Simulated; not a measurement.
# Settings and field gradients in KTaF6

Cell: a computed structure from the Materials Project (it need not be an observed phase), taken as it stands.

```cif
data_KTaF6
_symmetry_space_group_name_H-M 'P-4c2'
_symmetry_Int_Tables_number 116
_cell_length_a 5.2887
_cell_length_b 5.2887
_cell_length_c 9.9723
_cell_angle_alpha 90.000
_cell_angle_beta 90.000
_cell_angle_gamma 90.000
loop_
_atom_site_label
_atom_site_type_symbol
_atom_site_symmetry_multiplicity
_atom_site_Wyckoff_symbol
_atom_site_fract_x
_atom_site_fract_y
_atom_site_fract_z
K K 2 c 0.0000 0.0000 0.0000
Ta Ta 2 b 0.5000 0.5000 0.2500
F5 F 4 e 0.2418 0.2418 0.2500
F9 F 8 j 0.3072 0.6724 0.1141
```

One atom of each set is listed.

Reference run. Level of theory: DFT, PBE, plane waves and PAW, scalar-relativistic, 420 eV cutoff, Γ-centred 4×4×2 k-points, Fermi–Dirac smearing 0.02 eV.

It gives V_zz (10²¹ V/m²) F9 4.81 (η 0.07), Ta -1.87 (η 0.39), K 0.42 (η 0.00), among others. Each of these runs changes the input as listed (caps on SCF iterations aside):

A. kpoints.mp_grid.grid: [4, 4, 2] → [4, 3, 3]
B. accuracy: not typed → high; hamiltonian.xc: pbe → lda

Task: Which of these changes matter for the gradients?

Result: 

```csv
run,F9 V_zz (η),Ta V_zz (η),K V_zz (η),"largest change of a gradient tensor, all atoms",note
A,4.81 (0.07),-1.87 (0.39),0.42 (0.00),0.00,converged; the mesh lowers the symmetry
B,4.57 (0.04),-1.87 (0.46),0.43 (0.00),0.28,converged; another functional
```

Run B moves them most, on F5 (V_zz from 4.26 to 3.99). Run A holds a mesh that breaks the symmetry, which doesn't reach the result here.

Run B changes accuracy, hamiltonian.xc together, so the table can't tell their shares apart.

On the reference run: Without spin–orbit coupling the gradients at and beside Ta can be off by some per cent, at some sites by more. With these PAW files V_zz is typically within 2 to 3 % of all-electron values, but misses above 10 % occur on Ta.

Cost: 3 timed runs behind this (inputs of 16 atoms) needed 23 to 27 s of wall time each, on one thread of Intel Xeon Platinum 8375C (Ice Lake). Launch command: `dft run input.yaml --threads 1 --pin off --max-ram 2560MiB --backend cpu --events-out ev --progress --plain --runs-dir out`. The hosts were shared with other jobs. The program was a development build.
